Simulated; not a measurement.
# Two states of GdNi

```xyz
8
Lattice="1.9180 5.2622 0.0000 3.8361 -10.5243 0.0000 0.0000 0.0000 -4.2859" Properties=species:S:1:pos:R:3 pbc="T T T"
Gd    1.9180   -3.7888   -3.2144
Gd    3.8361   -9.0509   -3.2144
Gd    1.9180    3.7888   -1.0715
Gd    3.8361   -1.4734   -1.0715
Ni    1.9180   -0.7578   -3.2144
Ni    3.8361   -6.0199   -3.2144
Ni    1.9180    0.7578   -1.0715
Ni    3.8361   -4.5044   -1.0715
```

Method: PBE; PAW, plane waves to 420 eV, 5×3×4 Γ-centred mesh, fermi-dirac occupations (width 0.1 eV), atoms fixed.

State A: Gd1 up, Gd2 down, Gd3 up, Gd4 down (collinear spin). State B: Gd1 up, Gd2 up, Gd3 up, Gd4 up (collinear spin).

Problem. Compare the two self-consistent states.

Solution. They are level within 1 meV an atom.

```tsv
state	free energy (meV/atom)	largest moment in a small sphere (μB)	net moment (μB/cell)	gap on mesh (eV)	pressure (GPa)	largest force (eV/Å)
A	0.0	6.98	0.00	metal	-3.2	0.18
B	0.6	7.00	28.90	metal	-3.2	0.16
```

Origin: a database entry at a rescaled volume. Caveats: the k mesh is coarse if the cell is a metal; f shells without a U or exact exchange are poorly placed.

Timing: of two timed runs behind this (inputs of 8 atoms), the shorter took 86 s of wall time and the longer 2.1 min, on one thread (processor not recorded). The program was a development build.
